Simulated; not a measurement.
# One relaxed cell of Ca2BN2Cl at several levels

A database entry relaxed whole under r2SCAN at zero pressure (Pnma, No. 62):

```xyz
24
Lattice="11.6368 0.0000 0.0000 0.0000 3.8900 0.0000 0.0000 0.0000 8.9879" Properties=species:S:1:pos:R:3 pbc="T T T"
Ca    7.7969    0.9725    4.0412
Ca    9.6583    2.9175    8.5352
Ca    1.9785    0.9725    0.4527
Ca    3.8399    2.9175    4.9467
Ca    1.0450    0.9725    5.4747
Ca    4.7734    2.9175    0.9807
Ca    6.8634    0.9725    8.0072
Ca   10.5918    2.9175    3.5132
B     3.8928    0.9725    7.3577
B     1.9256    2.9175    2.8637
B     9.7112    0.9725    6.1242
B     7.7440    2.9175    1.6303
N     3.3411    0.9725    6.1460
N     2.4773    2.9175    1.6521
N     9.1594    0.9725    7.3359
N     8.2957    2.9175    2.8419
N    10.2110    0.9725    4.8747
N     7.2441    2.9175    0.3807
N     4.3926    0.9725    8.6072
N     1.4258    2.9175    4.1132
Cl    5.1046    0.9725    3.1205
Cl    0.7138    2.9175    7.6145
Cl   10.9230    0.9725    1.3735
Cl    6.5322    2.9175    5.8674
```

Its volume is 16.95 Å³ an atom, +0.1 % against the entry's 16.94, a cell as deposited in COD (1998).

Single points on this cell with plane-wave PAW DFT (r2SCAN 500 eV, hybrids 420 eV; fermi-dirac occupations of width 0.020 eV; no moments): r2SCAN on a 4×8×4 Γ-centred mesh; HSE06 on a 2×6×2 Γ-centred mesh; PBE0 on a 2×6×2 Γ-centred mesh.

Q: How do gap, pressure and charges move from level to level?

A: The runs give:

| level | gap (eV), or kind | pressure (GPa) | Bader charge of Ca (e) | Bader charge of B (e) | Bader charge of N (e) | Bader charge of Cl (e) |
| --- | --- | --- | --- | --- | --- | --- |
| r2SCAN | 3.88 | 0.0 | +1.56 | +2.13 | -2.20 | -0.84 |
| HSE06 | 4.56 | 0.2 | +1.57 | +2.13 | -2.21 | -0.85 |
| PBE0 | 5.27 | 0.1 | +1.57 | +2.13 | -2.21 | -0.85 |

Under r2SCAN the gap is 3.88 eV, over mesh and band path. HSE06 moves it by +0.67 eV and PBE0 by +1.39 eV; PBE0 keeps its exact exchange at long range, which widens the gap over HSE06's by 0.71 eV on their common mesh.

Caveats: the relaxation kept the start's symmetry; HSE06 is read on its mesh and at the zone's corners, PBE0 on its mesh alone; hybrid pressures are good to a few tenths of a GPa; pressure is positive in compression.

Timing: 4 timed runs behind this (inputs of 24 atoms) needed 2.2 to 8 min of wall time each, on 6 threads of Intel Xeon Platinum 8375C (Ice Lake). Launch command: `dft run input.yaml --threads 6 --pin off --max-ram 14336MiB --backend cpu --events-out ev --progress --plain --runs-dir out`. The hosts were shared with other jobs. The program was a development build.
